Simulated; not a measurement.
# Li8PbO6: a short molecular-dynamics run

Aim: set Li8PbO6 (a database structure, 15 atoms, not relaxed) in motion for 30 steps of 1 fs under a Langevin thermostat at 300 K, and see how temperature, energy and positions respond.

All numbers below are computed with an electronic-structure code (DFT PBE, plane waves, PAW, scalar-relativistic, no spin polarisation).

## 1. The starting structure

The cell holds 15 atoms (Li8O6Pb): a = 5.548 Å, b = 5.548 Å, c = 6.120 Å, α = 116.95°, β = 90.00°, γ = 120.00°.

Coordinates:

```cif
data_structure
_symmetry_space_group_name_H-M 'P 1'
_symmetry_Int_Tables_number 1
_cell_length_a 5.5481
_cell_length_b 5.5481
_cell_length_c 6.1200
_cell_angle_alpha 116.954
_cell_angle_beta 90.000
_cell_angle_gamma 120.000
_cell_volume 139.01
loop_
_atom_site_label
_atom_site_type_symbol
_atom_site_fract_x
_atom_site_fract_y
_atom_site_fract_z
_atom_site_occupancy
Pb1 Pb 0.00000 0.00000 0.00000 1
O1 O 0.39750 0.15400 0.25050 1
O2 O 0.09650 0.49400 0.25050 1
O3 O 0.75650 0.85300 0.25050 1
O4 O 0.60250 0.84600 0.74950 1
O5 O 0.90350 0.50600 0.74950 1
O6 O 0.24350 0.14700 0.74950 1
Li1 Li 0.35060 0.70120 0.05180 1
Li2 Li 0.64940 0.29880 0.94820 1
Li3 Li 0.49290 0.59580 0.35970 1
Li4 Li 0.76390 0.25680 0.35970 1
Li5 Li 0.10290 0.86680 0.35970 1
Li6 Li 0.50710 0.40420 0.64030 1
Li7 Li 0.23610 0.74320 0.64030 1
Li8 Li 0.89710 0.13320 0.64030 1
```

## 2. Dynamics

input.yaml

```yaml
crystal:
  lattice:
    - [5.54806063, 0.0, 0.0]
    - [-2.77403032, 4.80476145, -1.69e-06]
    - [0.0, -3.20317247, 5.21475713]
  atoms:
    - { symbol: Pb, position: [0.0, 0.0, 0.0] }
    - { symbol: O, position: [0.3975, 0.154, 0.2505] }
    - { symbol: O, position: [0.0965, 0.494, 0.2505] }
    - { symbol: O, position: [0.7565, 0.853, 0.2505] }
    - { symbol: O, position: [0.6025, 0.846, 0.7495] }
    - { symbol: O, position: [0.9035, 0.506, 0.7495] }
    - { symbol: O, position: [0.2435, 0.147, 0.7495] }
    - { symbol: Li, position: [0.3506, 0.7012, 0.0518] }
    - { symbol: Li, position: [0.6494, 0.2988, 0.9482] }
    - { symbol: Li, position: [0.4929, 0.5958, 0.3597] }
    - { symbol: Li, position: [0.7639, 0.2568, 0.3597] }
    - { symbol: Li, position: [0.1029, 0.8668, 0.3597] }
    - { symbol: Li, position: [0.5071, 0.4042, 0.6403] }
    - { symbol: Li, position: [0.2361, 0.7432, 0.6403] }
    - { symbol: Li, position: [0.8971, 0.1332, 0.6403] }
kpoints:
  mp_grid: { grid: [3, 4, 3] }
magnetization:
  spin_polarized: false
scf:
  occupations: { method: cold, width: 0.15 }
hamiltonian:
  pseudopotentials: { kind: paw }
  xc: pbe
basis:
  ecutwfc: 420
md:
  timestep: 1.0
  n_steps: 30
  ensemble: nvt_langevin
  temperature: 300.0
  initial_velocities: maxwell_boltzmann
  seed: 300179
```

Launch:

```sh
dft run input.yaml --threads 2 --pin off --max-ram 2560MiB --backend cpu --events-out ev --progress --plain --runs-dir out
```

Q: Predict the outcome of this session. Wanted: temperature, first and last step; temperature, second half; potential energy, second half; mean square displacement, second half.

**Answer**, as computed:

| quantity | value |
| --- | --- |
| length | 30 steps of 1 fs |
| temperature, first and last step | 280 and 163 K |
| temperature, second half | mean 145 K, from 106 to 169 K |
| potential energy, second half | +24 meV/atom from the start |
| mean square displacement, second half | Li 0.017, O 0.007, Pb 0.000 Å² |

**Reading.** Against a set 300 K the second half averages 145 K, going from 108 to 163 K over that half; 24 meV/atom has gone into potential energy, and a thermostat that acts over some 100 fs has not made it up in 30 fs. No atom gets farther than 0.20 Å from its start, with the drift of the whole removed, against a typical distance of 1.8 Å between sites at the start. 30 fs on 15 atoms is far too short and small for converged averages. The k-mesh is coarse.

Cost: the run behind this (15 atoms in its input) took 1.8 min of wall time on 2 threads of Arm Neoverse V2. The host was shared, so the time is rough. The program was a development build.
